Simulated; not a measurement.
**Defect calculation, host SnO₂**

The calculation used DFT PBE, scalar-relativistic, plane waves, PAW. Run with 420 eV cutoff, 2×2×2 k-mesh, shifted by half a step, Gaussian smearing of 0.01 eV, collinear spin.

Host crystal, relaxed:

```
Sn O
1.0
     4.78924    0.00000    0.00000
     0.00000    5.82418    0.00000
     0.00000    0.00000    5.30558
Sn O
4 8
Direct
  0.50000 0.66517 0.75000
  0.00000 0.83483 0.25000
  0.50000 0.33483 0.25000
  0.00000 0.16517 0.75000
  0.73014 0.60707 0.07817
  0.23014 0.89293 0.92183
  0.76986 0.89293 0.57817
  0.26986 0.60707 0.42183
  0.73014 0.39293 0.57817
  0.23014 0.10707 0.42183
  0.76986 0.10707 0.07817
  0.26986 0.39293 0.92183
```

Supercell of 48 atoms, rows in host cell vectors: -1 1 1; -1 -1 -1; 1 -1 1. Atoms relax at the host's cell, keeping the symmetry that the supercell leaves at the site. The cell is small, so energies carry finite-size errors of tenths of an eV. The host's Kohn–Sham gap is 0.99 eV. Atoms are taken from and returned to the elements' standard states. Charged cells are corrected for image charges with the computed static dielectric tensor (mean 13.5) and aligned with the host's potential at far atoms (alignment terms reach 0.32 eV). No band-filling term is added, and the Fermi level counts from the host's valence band top.

The defect is a foreign atom on a Sn site at (0.500, 0.665, 0.750) of the host cell.

```tsv
charge	E_f at the valence band top (eV)	over the neutral state (eV)	moment (μB)	largest move (Å)	atoms near the site
+1	3.06	-0.44	2.00	0.24	2 O at 1.89 Å, 2 O at 1.92 Å, 2 O at 1.96 Å
0	3.50	0.00	1.00	0.18	4 O at 1.95 Å, 2 O at 1.96 Å
-1	5.02	1.52	4.00	0.07	2 O at 2.02 Å, 2 O at 2.05 Å, 2 O at 2.10 Å
```

Among the charges computed the stable one is +1 at the valence band top, changing to 0 at 0.44 eV.

(1) Which element is it? Judge by the nearest distance in charge 0 and covalent radii.
A. C
B. Ag
C. Mo
D. H
E. Co

Answers

(1) E. The nearest neighbour is O at 1.95 Å, and the summed covalent radii with O are 2.11 Å for Ag, 1.42 Å for C, 1.92 Å for Co, 0.97 Å for H, 2.20 Å for Mo, so Co fits best. Bonds can miss such sums by a tenth of an ångström or more.

Timing: 7 of the runs behind this (inputs of 2 to 48 atoms) needed 6.6 s to 4.6 min of wall time each (median 45 s), on 1 to 4 threads of Intel Xeon 6975P-C (Granite Rapids), where recorded. For example: PBE single point, 9 s on 4 threads; PBE relaxation (3 runs), 3.4 to 4.6 min each on 4 threads. Launch command of the longest: `dft run input.yaml --threads 4 --pin off --max-ram 10240MiB --backend cpu --events-out ev --progress --plain --runs-dir out`. This isn't a like-for-like benchmark. Some machines were shared with other jobs. The program was a development build.
